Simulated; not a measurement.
# AgPt3 (Pm-3m): equation of state

Aim: energy against volume of AgPt3 in PBEsol, for its equilibrium volume and stiffness.

All numbers are computed with an electronic-structure code; they aren't measurements. Logs are shortened: lines on timing, memory, paths and dates and some standing lists are left out, and cuts for length are marked.

**1. The crystal as given**

It takes space group Pm-3m (No. 221, cubic). The conventional cell has a = 3.900 Å, b = 3.900 Å, c = 3.900 Å, α = 90.00°, β = 90.00°, γ = 90.00°. Pt (site symmetry 4/mmm) has 8 Pt at 2.76 Å and 4 Ag at 2.76 Å as nearest neighbours. Ag (site symmetry m-3m) is surrounded by 12 Pt at 2.76 Å.

**2. Equation of state, PBEsol**

Potentials or basis: all-electron LAPW, scalar-relativistic.

This step only gathers the single runs of the series.

Results:

```
Equilibrium volume                      : 15.29 Å³/atom
Bulk modulus                            : 241 GPa
Pressure derivative of the bulk modulus : 5.4
```

Energy against volume, from the lowest point:
```csv
volume (Å³/atom),energy (meV/atom)
13.940,107.55
14.237,62.12
14.533,30.12
14.830,10.00
15.126,0.37
15.423,0.00
15.720,7.81
```

Time and hardware: the PBEsol equation of state behind this (4 atoms in its input) took 3.3 min of wall time on 2 threads of Arm Neoverse V1. The host was shared, so the time is rough. The program was a development build.
